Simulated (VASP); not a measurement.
# GeSe2 (I-42d) in VASP: reference runs

How does GeSe2 come out in PBE? The cell is run as given and disturbed.

All numbers are computed with VASP 6.6.1; they aren't measurements. Logs are shortened: lines on timing, memory, paths and dates and some standing lists are left out, and cuts for length are marked.

### Step 1. The structure

The structure is tetragonal, space group I-42d (No. 122). The conventional cell has a = 5.937 Å, b = 5.937 Å, c = 9.571 Å, α = 90.00°, β = 90.00°, γ = 90.00°. Se (site symmetry 2) has 2 Ge at 2.37 Å as nearest neighbours. Around Ge (site symmetry -4) lie 4 Se at 2.37 Å.

The cell comes from a database or a generator and needn't be the stable form of this composition.

### Step 2. Single point, PBE

The input, INCAR:

```
PREC = Accurate
ENCUT = 520
EDIFF = 1E-7
ISMEAR = -1
SIGMA = 0.05
LREAL = False
LASPH = True
NELM = 80
ALGO = Normal
ISIF = 2
LWAVE = False
LCHARG = False
GGA = PE
NBANDS = 35
```

The input, KPOINTS:

```
regular mesh
0
Gamma
  6 6 6
```

The input, POSCAR:

```
GeSe2
1.0
   -2.9683150457      2.9683150457      4.7856540259
    2.9683150457     -2.9683150457      4.7856540259
    2.9683150457      2.9683150457     -4.7856540259
Se Ge
4 2
Direct
    0.1129567800      0.1250000000      0.4879567800
    0.8750000000      0.3629567800      0.9879567800
    0.3750000000      0.8870432200      0.0120432200
    0.6370432200      0.6250000000      0.5120432200
    0.0000000000      0.0000000000      0.0000000000
    0.7500000000      0.2500000000      0.5000000000
```

Potentials or basis: VASP PAW PBE potentials, release 64 (Se, Ge_d).

Started as:

```
$ cat potpaw_PBE.64/Se/POTCAR potpaw_PBE.64/Ge_d/POTCAR > POTCAR
$ mpirun -np 1 vasp_std > vasp.out
```

OUTCAR:

```text
PREC = Accurate
   ENCUT = 520
   EDIFF = 1E-7
   ISMEAR = -1
   LREAL = False
   LASPH = True
   NELM = 80
   ISIF = 2
   GGA = PE

 ion  position               nearest neighbor table
   1  0.113  0.125  0.488-   5 2.37   6 2.37
   2  0.875  0.363  0.988-   5 2.37   6 2.37
   3  0.375  0.887  0.012-   5 2.37   6 2.37
   4  0.637  0.625  0.512-   5 2.37   6 2.37
   5  0.000  0.000  0.000-   1 2.37   2 2.37   3 2.37   4 2.37
   6  0.750  0.250  0.500-   1 2.37   2 2.37   3 2.37   4 2.37

  LATTYP: Found a body centered tetragonal cell.
 ALAT       =     5.9366300914
 C/A-ratio  =     1.6122459888

  Lattice vectors:

 A1 = (  -2.9683150457,   2.9683150457,   4.7856540259)
 A2 = (   2.9683150457,  -2.9683150457,   4.7856540259)
 A3 = (   2.9683150457,   2.9683150457,  -4.7856540259)

Analysis of symmetry for initial positions (statically):
=====================================================================
 Subroutine PRICEL returns:
 Original cell was already a primitive cell.

 Routine SETGRP: Setting up the symmetry group for a
 body centered tetragonal supercell.

 Subroutine GETGRP returns: Found  8 space group operations
 (whereof  4 operations were pure point group operations)
 out of a pool of 16 trial point group operations.

The static configuration has the point symmetry S_4 .
 The point group associated with its full space group is D_2d.

Analysis of symmetry for dynamics (positions and initial velocities):
=====================================================================
 Subroutine PRICEL returns:
 Original cell was already a primitive cell.

 Routine SETGRP: Setting up the symmetry group for a
 body centered tetragonal supercell.

 Subroutine GETGRP returns: Found  8 space group operations
 (whereof  4 operations were pure point group operations)
 out of a pool of 16 trial point group operations.

The dynamic configuration has the point symmetry S_4 .
 The point group associated with its full space group is D_2d.

 Subroutine INISYM returns: Found  8 space group operations
 (whereof  4 operations are pure point group operations),
 and found     1 'primitive' translations

----------------------------------------------------------------------------------------

                                     Primitive cell

  volume of cell :     168.6636

  direct lattice vectors                    reciprocal lattice vectors
    -2.968315046  2.968315046  4.785654026     0.000000000  0.168445732  0.104478927
     2.968315046 -2.968315046  4.785654026     0.168445732  0.000000000  0.104478927
     2.968315046  2.968315046 -4.785654026     0.168445732  0.168445732  0.000000000

  length of vectors
     6.365867802  6.365867802  6.365867802     0.198216576  0.198216576  0.238218238

  position of ions in fractional coordinates (direct lattice)
     0.112956780  0.125000000  0.487956780
     0.875000000  0.362956780  0.987956780
     0.375000000  0.887043220  0.012043220
     0.637043220  0.625000000  0.512043220
     0.000000000  0.000000000  0.000000000
     0.750000000  0.250000000  0.500000000

  ion indices of the primitive-cell ions
   primitive index   ion index
                 1           1
                 2           2
                 3           3
                 4           4
                 5           5
                 6           6

----------------------------------------------------------------------------------------

 KPOINTS: regular mesh

Automatic generation of k-mesh.
 Grid dimensions read from file:
 generate k-points for:    6    6    6

 Generating k-lattice:

  Cartesian coordinates                     Fractional coordinates (reciprocal lattice)
     0.000000000  0.028074289  0.017413155     0.166666667  0.000000000  0.000000000
     0.028074289  0.000000000  0.017413155     0.000000000  0.166666667  0.000000000
     0.028074289  0.028074289  0.000000000     0.000000000  0.000000000  0.166666667

  Length of vectors
     0.033036096  0.033036096  0.039703040

  Shift w.r.t. Gamma in fractional coordinates (k-lattice)
     0.000000000  0.000000000  0.000000000

 Subroutine IBZKPT returns following result:
 ===========================================

 Found     30 irreducible k-points:

 Following reciprocal coordinates:
            Coordinates               Weight
  0.000000  0.000000  0.000000      1.000000
  0.166667  0.000000 -0.000000      8.000000
  0.333333  0.000000 -0.000000      8.000000
  0.500000  0.000000 -0.000000      4.000000
  0.166667  0.166667 -0.000000      8.000000
  0.333333  0.166667 -0.000000     16.000000
[... 16 lines left out ...]
 -0.333333 -0.333333  0.166667      8.000000
 -0.166667 -0.333333  0.166667      8.000000
 [... further k-points ...]
   k-points           NKPTS =     30   k-points in BZ     NKDIM =     30   number of bands    NBANDS=     35
   number of dos      NEDOS =    301   number of ions     NIONS =      6
   total plane-waves  NPLWV = 110592
   dimension x,y,z NGX =    48 NGY =   48 NGZ =   48
   dimension x,y,z NGXF=    96 NGYF=   96 NGZF=   96
   ions per type =               4   2
   NGX,Y,Z   is equivalent  to a cutoff of  12.54, 12.54, 12.54 a.u.
   NGXF,Y,Z  is equivalent  to a cutoff of  25.07, 25.07, 25.07 a.u.
 SYSTEM =  unknown system
   PREC   = accura    normal or accurate (medium, high low for compatibility)
   ISTART =      0    job   : 0-new  1-cont  2-samecut
   ICHARG =      2    charge: 1-file 2-atom 10-const
   ISPIN  =      1    spin polarized calculation?
   LNONCOLLINEAR =      F non collinear calculations
   LSORBIT =      F    spin-orbit coupling
   LASPH  =      T    aspherical Exc in radial PAW
   ENCUT  =  520.0 eV  38.22 Ry    6.18 a.u.  11.84 11.84 11.84*2*pi/ulx,y,z
   NELM   =     80;   NELMIN=  2; NELMDL= -5     # of ELM steps
   EDIFF  = 0.1E-06   stopping-criterion for ELM
   LREAL  =      F    real-space projection
   EDIFFG = 0.1E-05   stopping-criterion for IOM
   NSW    =      0    number of steps for IOM
   IBRION =     -1    ionic relax: 0-MD 1-quasi-New 2-CG
   NFREE  =      0    steps in history (QN), initial steepest desc. (CG)
   ISIF   =      2    stress and relaxation
   ISYM   =      2    0-nonsym 1-usesym 2-fastsym
   POTIM  = 0.5000    time-step for ionic-motion
   TEBEG  =    0.0;   TEEND  =   0.0 temperature during run
   PSTRESS=    0.0 pullay stress
   NELECT =      52.0000    total number of electrons
   NUPDOWN=      -1.0000    fix difference up-down
   EMIN   =  10.00;   EMAX   =-10.00  energy-range for DOS
   EFERMI =   0.00;   METHOD = LEGACY
   ISMEAR =    -1;   SIGMA  =   0.05  broadening in eV -4-tet -1-fermi 0-gaus
   EFERMI_NEDOS =   21; number of points for ismear=-14 and -15
   IALGO  =     38    algorithm
   IMIX   =      4    mixing-type and parameters
     AMIX     =   0.40;   BMIX     =  1.00
     AMIX_MAG =   1.60;   BMIX_MAG =  1.00
  volume/ion in A,a.u.               =      28.11       189.70
  Fermi-wavevector in a.u.,A,eV,Ry     =   1.105950  2.089943 16.641633  1.223126
  Thomas-Fermi vector in A             =   2.242444
   LORBIT       =      0    0 simple, 1 ext, 2 COOP (PROOUT), +10 PAW based schemes
   GGA     = PE    functional components
[... 5 lines left out ...]
 non-spin polarized calculation
  energy-cutoff  :      520.00
  volume of cell :      168.66
 maximum number of plane-waves:      4561
   NGX = 23   NGY = 23   NGZ = 23

 number of electron      51.9999980 magnetization

 Free energy of the ion-electron system (eV)
  ---------------------------------------------------
  ext. energy  EPLUGINS =         0.00000000
  ---------------------------------------------------
  free energy    TOTEN  =       -24.53672055 eV

  energy without entropy =      -24.53672055  energy(sigma->0) =      -24.53672055

 E-fermi :   2.6880     XC(G=0):  -8.6529

 val. band max:        1.8487905574   @ k =   0.0000   0.0000   0.0000
 cond. band min:       3.5160600331   @ k =   0.5000   0.5000   0.5000
 fundamental gap:      1.6672694757
 Fermi energy:         2.6879624850

 k-point     1 :       0.0000    0.0000    0.0000
  band No.  band energies     occupation
      1     -22.8629      2.00000
      2     -22.8533      2.00000
      3     -22.8533      2.00000
      4     -22.8506      2.00000
      5     -22.8401      2.00000
      6     -22.8401      2.00000
[... 27 lines left out ...]
     34       8.7059      0.00000
     35       8.7059      0.00000

 k-point     2 :       0.1667    0.0000   -0.0000
  band No.  band energies     occupation
      1     -22.8625      2.00000
      2     -22.8539      2.00000
      3     -22.8534      2.00000
      4     -22.8499      2.00000
      5     -22.8409      2.00000
      6     -22.8398      2.00000
[... 27 lines left out ...]
     34       8.5487      0.00000
     35       8.9831      0.00000

 k-point     3 :       0.3333    0.0000   -0.0000
  band No.  band energies     occupation
      1     -22.8615      2.00000
      2     -22.8552      2.00000
      3     -22.8535      2.00000
      4     -22.8481      2.00000
      5     -22.8429      2.00000
      6     -22.8394      2.00000
[... 27 lines left out ...]
     34       8.0926      0.00000
     35       9.1012      0.00000
[... 723 lines left out ...]
 k-point    23 :      -0.3333   -0.3333    0.1667
  band No.  band energies     occupation
      1     -22.8599      2.00000
      2     -22.8563      2.00000
      3     -22.8533      2.00000
      4     -22.8513      2.00000
      5     -22.8398      2.00000
      6     -22.8397      2.00000
[... 27 lines left out ...]
     34       8.1418      0.00000
     35       8.9949      0.00000

 k-point    24 :      -0.1667   -0.3333    0.1667
  band No.  band energies     occupation
      1     -22.8610      2.00000
      2     -22.8549      2.00000
      3     -22.8540      2.00000
      4     -22.8511      2.00000
      5     -22.8401      2.00000
      6     -22.8392      2.00000
[... 27 lines left out ...]
     34       8.2521      0.00000
     35       8.9546      0.00000

 [... further k-points ...]

------------------------ aborting loop because EDIFF is reached ----------------------------------------

  FORCE on cell =-STRESS in cart. coord.  units (eV):
  Direction    XX          YY          ZZ          XY          YZ          ZX
  --------------------------------------------------------------------------------------
  -------------------------------------------------------------------------------------
  Total        2.4383105      2.4383105      1.8520206      0.0000000      0.0000000      0.0000000
  in kB       23.1621206     23.1621206     17.5928059      0.0000000      0.0000000      0.0000000
  external PRESSURE =      21.3056823 kB  Pullay stress =       0.0000000 kB

 VOLUME and BASIS-vectors are now :
 -----------------------------------------------------------------------------
  energy-cutoff  :      520.00
  volume of cell :      168.66
      direct lattice vectors                 reciprocal lattice vectors
    -2.968315046  2.968315046  4.785654026     0.000000000  0.168445732  0.104478927
     2.968315046 -2.968315046  4.785654026     0.168445732  0.000000000  0.104478927
     2.968315046  2.968315046 -4.785654026     0.168445732  0.168445732  0.000000000

 POSITION                                       TOTAL-FORCE (eV/Angst)
 -----------------------------------------------------------------------------------
      1.48416      1.41266     -1.19641         0.000000      0.308519     -0.000000
      1.41266      4.45247      1.19641         0.308519      0.000000     -0.000000
      1.55565     -1.48416      5.98207        -0.308519      0.000000      0.000000
      1.48416      1.55565      3.58924         0.000000     -0.308519      0.000000
      0.00000      0.00000      0.00000         0.000000      0.000000      0.000000
     -0.00000      2.96832      2.39283        -0.000000      0.000000     -0.000000
 -----------------------------------------------------------------------------------
    total drift:                               -0.000007     -0.000007     -0.000003

  FREE ENERGIE OF THE ION-ELECTRON SYSTEM (eV)
  ---------------------------------------------------
  free  energy   TOTEN  =       -24.5367205501 eV

  energy  without entropy=      -24.5367205469  energy(sigma->0) =      -24.53672055
```

Wall time 1.7 min (1 thread of AMD EPYC 9R45 (Zen 5), shared host); peak memory 0.36 GiB.

Results:

| Item | Value |
| --- | --- |
| Free energy | -24.5367 eV |
| Pressure | 2.1 GPa |
| Largest force | 0.309 eV/Å |
| Band gap on the k mesh | 1.67 eV, indirect (least direct gap 1.81 eV) |

Forces in eV/Å, atoms in the order of the input:
```
Se   0.000  0.309  0.000
Se   0.309  0.000  0.000
Se  -0.309  0.000  0.000
Se   0.000 -0.309  0.000
Ge   0.000  0.000  0.000
Ge   0.000  0.000  0.000
```

Stress tensor (GPa, compression positive):
```
2.32 0.00 0.00
0.00 2.32 0.00
0.00 0.00 1.76
```

A k mesh can miss the band edges.

### Step 3. Single point, PBE (atoms moved at random, drawn with an rms of 0.05 Å)

The input, INCAR:

```
SYSTEM = GeSe2
PREC = Accurate
ENCUT = 520
EDIFF = 1E-7
ISMEAR = -1
SIGMA = 0.05
LREAL = .False.
LASPH = .True.
NELM = 100
ALGO = Normal
ISIF = 2
LWAVE = .False.
LCHARG = .True.
GGA = PE
LELF = .True.
LVHAR = .True.
NBANDS = 35
```

The input, KPOINTS:

```
regular mesh
0
Gamma
  6 6 6
  0 0 0
```

The input, POSCAR:

```
GeSe2
1.0
   -2.9683150457      2.9683150457      4.7856540259
    2.9683150457     -2.9683150457      4.7856540259
    2.9683150457      2.9683150457     -4.7856540259
Se Ge
4 2
Direct
    0.1080460000      0.1224250000      0.4913690000
    0.8700050000      0.3622280000      0.9766020000
    0.3823750000      0.8852650000      0.0185200000
    0.6379980000      0.6172080000      0.5192010000
    0.0009330000      0.0059060000      0.0078410000
    0.7477410000      0.2425250000      0.4933690000
```

Potentials or basis: VASP PAW PBE potentials, release 64 (Se, Ge_d).

Started as:

```
$ cat potpaw_PBE.64/Se/POTCAR potpaw_PBE.64/Ge_d/POTCAR > POTCAR
$ mpirun -np 1 vasp_std > vasp.out
```

OUTCAR:

```text
SYSTEM = GeSe2
   PREC = Accurate
   ENCUT = 520
   EDIFF = 1E-7
   ISMEAR = -1
   LREAL = .False.
   LASPH = .True.
   NELM = 100
   ISIF = 2
   GGA = PE

 ion  position               nearest neighbor table
   1  0.108  0.122  0.491-   6 2.33   5 2.38
   2  0.870  0.362  0.977-   6 2.33   5 2.39
   3  0.382  0.885  0.019-   6 2.32   5 2.42
   4  0.638  0.617  0.519-   6 2.34   5 2.41
   5  0.001  0.006  0.008-   1 2.38   2 2.39   4 2.41   3 2.42
   6  0.748  0.243  0.493-   3 2.32   1 2.33   2 2.33   4 2.34

  LATTYP: Found a body centered tetragonal cell.
 ALAT       =     5.9366300914
 C/A-ratio  =     1.6122459888

  Lattice vectors:

 A1 = (  -2.9683150457,   2.9683150457,   4.7856540259)
 A2 = (   2.9683150457,  -2.9683150457,   4.7856540259)
 A3 = (   2.9683150457,   2.9683150457,  -4.7856540259)

Analysis of symmetry for initial positions (statically):
=====================================================================
 Subroutine PRICEL returns:
 Original cell was already a primitive cell.

 Routine SETGRP: Setting up the symmetry group for a
 body centered tetragonal supercell.

 Subroutine GETGRP returns: Found  1 space group operations
 (whereof  1 operations were pure point group operations)
 out of a pool of 16 trial point group operations.

The static configuration has the point symmetry C_1 .

Analysis of symmetry for dynamics (positions and initial velocities):
=====================================================================
 Subroutine PRICEL returns:
 Original cell was already a primitive cell.

 Routine SETGRP: Setting up the symmetry group for a
 body centered tetragonal supercell.

 Subroutine GETGRP returns: Found  1 space group operations
 (whereof  1 operations were pure point group operations)
 out of a pool of 16 trial point group operations.

[... 121 lines left out ...]
   EMIN   =  10.00;   EMAX   =-10.00  energy-range for DOS
   EFERMI =   0.00;   METHOD = LEGACY
   ISMEAR =    -1;   SIGMA  =   0.05  broadening in eV -4-tet -1-fermi 0-gaus
   EFERMI_NEDOS =   21; number of points for ismear=-14 and -15
   IALGO  =     38    algorithm
   IMIX   =      4    mixing-type and parameters
     AMIX     =   0.40;   BMIX     =  1.00
     AMIX_MAG =   1.60;   BMIX_MAG =  1.00
  volume/ion in A,a.u.               =      28.11       189.70
  Fermi-wavevector in a.u.,A,eV,Ry     =   1.105950  2.089943 16.641633  1.223126
  Thomas-Fermi vector in A             =   2.242444
   LORBIT       =      0    0 simple, 1 ext, 2 COOP (PROOUT), +10 PAW based schemes
   GGA     = PE    functional components
[... 5 lines left out ...]
 non-spin polarized calculation
  energy-cutoff  :      520.00
  volume of cell :      168.66
 maximum number of plane-waves:      4561
   NGX = 23   NGY = 23   NGZ = 23

 number of electron      52.0000003 magnetization

 Free energy of the ion-electron system (eV)
  ---------------------------------------------------
  ext. energy  EPLUGINS =         0.00000000
  ---------------------------------------------------
  free energy    TOTEN  =       -24.44994222 eV

  energy without entropy =      -24.44994221  energy(sigma->0) =      -24.44994221

 E-fermi :   2.6027     XC(G=0):  -8.6412

 val. band max:        1.8159725089   @ k =   0.0000   0.0000   0.0000
 cond. band min:       3.3300310328   @ k =   0.5000   0.5000   0.5000
 fundamental gap:      1.5140585239
 Fermi energy:         2.6027472361

 k-point     1 :       0.0000    0.0000    0.0000
  band No.  band energies     occupation
      1     -22.8825      2.00000
      2     -22.8776      2.00000
      3     -22.8730      2.00000
      4     -22.8530      2.00000
      5     -22.8467      2.00000
      6     -22.8450      2.00000
[... 901 lines left out ...]
     34       8.0532      0.00000
     35       9.3912      0.00000

 [... further k-points ...]

------------------------ aborting loop because EDIFF is reached ----------------------------------------

  FORCE on cell =-STRESS in cart. coord.  units (eV):
  Direction    XX          YY          ZZ          XY          YZ          ZX
  --------------------------------------------------------------------------------------
  -------------------------------------------------------------------------------------
  Total        3.1517126      3.3646994      2.2712211      0.3546857     -0.0786999     -0.1792009
  in kB       29.9389053     31.9621194     21.5748963      3.3692477     -0.7475898     -1.7022745
  external PRESSURE =      27.8253070 kB  Pullay stress =       0.0000000 kB

 VOLUME and BASIS-vectors are now :
 -----------------------------------------------------------------------------
  energy-cutoff  :      520.00
  volume of cell :      168.66
      direct lattice vectors                 reciprocal lattice vectors
    -2.968315046  2.968315046  4.785654026     0.000000000  0.168445732  0.104478927
     2.968315046 -2.968315046  4.785654026     0.168445732  0.000000000  0.104478927
     2.968315046  2.968315046 -4.785654026     0.168445732  0.168445732  0.000000000

 POSITION                                       TOTAL-FORCE (eV/Angst)
 -----------------------------------------------------------------------------------
      1.50122      1.41586     -1.24857        -0.326758      0.556516      0.364868
      1.39162      4.40610      1.22336         0.492078      0.457836     -0.394804
      1.54771     -1.43776      5.97786        -0.334038     -0.591064     -0.435388
      1.47944      1.60286      3.52227         0.372321     -0.512075      0.379038
      0.03804      0.00851     -0.00480        -0.340064      0.060661      0.035530
     -0.03517      2.96411      2.37798         0.136461      0.028126      0.050756
 -----------------------------------------------------------------------------------
    total drift:                               -0.000279      0.000674     -0.000756

  FREE ENERGIE OF THE ION-ELECTRON SYSTEM (eV)
  ---------------------------------------------------
  free  energy   TOTEN  =       -24.4499422156 eV

  energy  without entropy=      -24.4499422054  energy(sigma->0) =      -24.44994221
```

It took 6.5 min on 1 thread of AMD EPYC 9R45 (Zen 5), shared host; peak memory 0.66 GiB.

Results:

```yaml
Free_energy: -24.4499 eV
Pressure: 2.8 GPa
Largest_force: 0.807 eV/Å
Band_gap_on_the_k_mesh: 1.51 eV, indirect (least direct gap 1.82 eV)
```

Forces in eV/Å, atoms in the order of the input:
```
Se  -0.327  0.557  0.365
Se   0.492  0.458 -0.395
Se  -0.334 -0.591 -0.435
Se   0.372 -0.512  0.379
Ge  -0.340  0.061  0.036
Ge   0.136  0.028  0.051
```

A k mesh can miss the band edges.
